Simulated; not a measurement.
Input and command of a plane-wave DFT calculation:

```yaml
crystal:
  lattice:
    - [3.408317, -3.668836, 0.0]
    - [3.408317, 3.668836, 0.0]
    - [-1.202813, 0.0, 3.156029]
  atoms:
    - { symbol: Cu, position: [0.0, 0.0, 0.0], spin: 1.0 }
    - { symbol: H, position: [0.228931, 0.551416, 0.79725] }
    - { symbol: H, position: [0.551416, 0.228931, 0.79725] }
    - { symbol: H, position: [0.771069, 0.448584, 0.20275] }
    - { symbol: H, position: [0.448584, 0.771069, 0.20275] }
    - { symbol: O, position: [0.260431, 0.739569, 0.0] }
    - { symbol: O, position: [0.739569, 0.260431, 0.0] }
    - { symbol: F, position: [0.766702, 0.766702, 0.455139] }
    - { symbol: F, position: [0.233298, 0.233298, 0.544861] }
basis:
  ecutwfc: 420
kpoints:
  mp_grid: { grid: [4, 4, 6] }
hamiltonian:
  xc: pbe
scf:
  occupations: { method: gaussian, width: 0.1 }
  lower_state_search: "off"
output:
  forces: true
  stress: true
  eigenvalues: true
  populations: true
magnetization:
  spin_polarized: true
```

```bash
dft run input.yaml --threads 1 --pin off --max-ram 2560MiB --backend cpu --events-out ev --progress --plain --runs-dir out
```

Processor: Arm Neoverse V2, 1 thread, on a host shared with other jobs.

Q: How long does it run, and how much memory does it take?

A: About 19 s on 1 thread of Arm Neoverse V2, with other jobs on the host, peak memory 0.41 GiB. It solves 34 bands at 34 k points (the mesh reduced by symmetry) with about 1555 plane waves, in 17 SCF iterations.
